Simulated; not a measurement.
# LaTl9Te6: the band gap up the ladder of functionals

One table from this session's results is given with a row withheld; the runs are named, their logs left out.

Code: an electronic-structure code. PAW datasets, plane waves. No spin polarisation and no zero-point or thermal motion.

### Starting point

The cell was relaxed beforehand with r2SCAN+rVV10.

It is tetragonal, I4/m (No. 87); conventional cell a = 8.939 Å, c = 13.246 Å, 33.07 Å³ an atom. La has 6 Te at 3.21–3.26 Å; Tl has 4 Te at 3.22–3.53 Å and 3 Tl at 3.55–3.56 Å; Tl has 6 Te at 3.42–3.44 Å and 8 Tl at 3.89 Å; Te has 7 Tl at 3.22–3.53 Å and 1 La at 3.26 Å; Te has 1 La at 3.21 Å and 5 Tl at 3.42–3.52 Å.

Coordinates:

```
La Tl Te
1.0
    -4.46947    4.46947    6.62284
     4.46947   -4.46947    6.62284
     4.46947    4.46947   -6.62284
La Tl Te
1 9 6
Direct
  0.00000 0.00000 0.00000
  0.79374 0.99994 0.47385
  0.52609 0.31989 0.52615
  0.31989 0.79374 0.79381
  0.99994 0.52609 0.20619
  0.20626 0.00006 0.52615
  0.47391 0.68011 0.47385
  0.68011 0.20626 0.20619
  0.00006 0.47391 0.79381
  0.50000 0.50000 0.00000
  0.84574 0.66958 0.51532
  0.15426 0.33042 0.48468
  0.33042 0.84574 0.17616
  0.66958 0.15426 0.82384
  0.75802 0.75802 0.00000
  0.24198 0.24198 0.00000
```

Set-up of the first run:

The input, input.yaml:

```yaml
crystal:
  lattice:
    - [-4.4694731227, 4.4694731227, 6.6228428939]
    - [4.4694731227, -4.4694731227, 6.6228428939]
    - [4.4694731227, 4.4694731227, -6.6228428939]
  atoms:
    - { symbol: La, position: [0.0, 0.0, 0.0] }
    - { symbol: Tl, position: [0.7937425943, -6.32961e-05, 0.4738500001] }
    - { symbol: Tl, position: [0.5260867038, 0.3198925942, 0.5261499999] }
    - { symbol: Tl, position: [0.3198925942, 0.7937425943, 0.7938058904] }
    - { symbol: Tl, position: [-6.32961e-05, 0.5260867038, 0.2061941096] }
    - { symbol: Tl, position: [0.2062574057, 1.0000632961, 0.5261499999] }
    - { symbol: Tl, position: [0.4739132962, 0.6801074058, 0.4738500001] }
    - { symbol: Tl, position: [0.6801074058, 0.2062574057, 0.2061941096] }
    - { symbol: Tl, position: [1.0000632961, 0.4739132962, 0.7938058904] }
    - { symbol: Tl, position: [0.5, 0.5, 0.0] }
    - { symbol: Te, position: [0.8457411218, 0.6695814243, 0.5153225461] }
    - { symbol: Te, position: [0.1542588782, 0.3304185757, 0.4846774539] }
    - { symbol: Te, position: [0.3304185757, 0.8457411218, 0.1761596974] }
    - { symbol: Te, position: [0.6695814243, 0.1542588782, 0.8238403026] }
    - { symbol: Te, position: [0.7580214291, 0.7580214291, 0.0] }
    - { symbol: Te, position: [0.2419785709, 0.2419785709, 0.0] }
kpoints:
  mp_grid: { grid: [4, 4, 4] }
  band_path:
    path:
      - [[0.0, 0.0, 0.0], [-1.063938929315e-18, 1.063938929315e-18, 0.5], [0.25, 0.25, 0.25], [-1.419878094013e-17, 0.5, 1.419878094013e-17], [0.0, 0.0, 0.0], [0.5, 0.5, -0.5], [0.3638580555776, 0.6361419444224, -0.3638580555776]]
      - [[-0.3638580555776, 0.3638580555776, 0.3638580555776], [0.0, 0.0, 0.0]]
      - [[-1.063938929315e-18, 1.063938929315e-18, 0.5], [-0.2277161111553, 0.2277161111553, 0.5]]
      - [[0.5, 0.5, -0.2277161111553], [0.5, 0.5, -0.5]]
    npoints: 10
hamiltonian:
  xc: pbe
scf:
  occupations: { method: fermi_dirac, width: 0.02 }
  n_extra_bands: 8
output:
  forces: true
  stress: true
  eigenvalues: true
```

Among the steps run: Band structure with PBE; Single point with r2SCAN; Single point with HSE06; PBE+SOC at the same geometry; Single point with PBE0.

One table of the session follows, with a row left open; its other results are not shown here.

```
  level  gap (eV)
    PBE      0.47
 r2SCAN      0.73
  HSE06         ?
PBE+SOC      0.27
   PBE0      1.28
```

**Question.** Estimate the row for HSE06.

The run gave: gap (eV): 0.77. In the column «gap (eV)» it lies between r2SCAN (0.73) and PBE0 (1.28).

Meshes: PBE 4×4×4, r2SCAN 4×4×4, HSE06 2×2×2, PBE+SOC 4×4×4, PBE0 2×2×2

In words: PBE+SOC gives the least gap, 0.27 eV, and PBE0 the largest, 1.28 eV. Against HSE06, PBE is short by 0.30 eV, at 61 % of it, and r2SCAN 94 %. PBE0 lies 0.51 eV above HSE06, which differs from it by screening the long-range exchange.

Caveats from the session: Warnings in the runs' records: stress scf threshold loose, stress exchange threshold loose.

Cost: 5 timed runs behind this (inputs of 16 atoms) took 6 s to 1.7 min of wall time each (median 8.4 s), on one NVIDIA H100 GPU, with 2 threads of AMD EPYC 7R13 (Zen 3). For example: r2SCAN single point, 6 s; PBE band structure, 6.7 s; PBE0 single point, 1.7 min; HSE06 single point, 1.7 min. The times give a sense of scale, and aren't a controlled comparison. The hosts were shared with other jobs. The program was a development build.
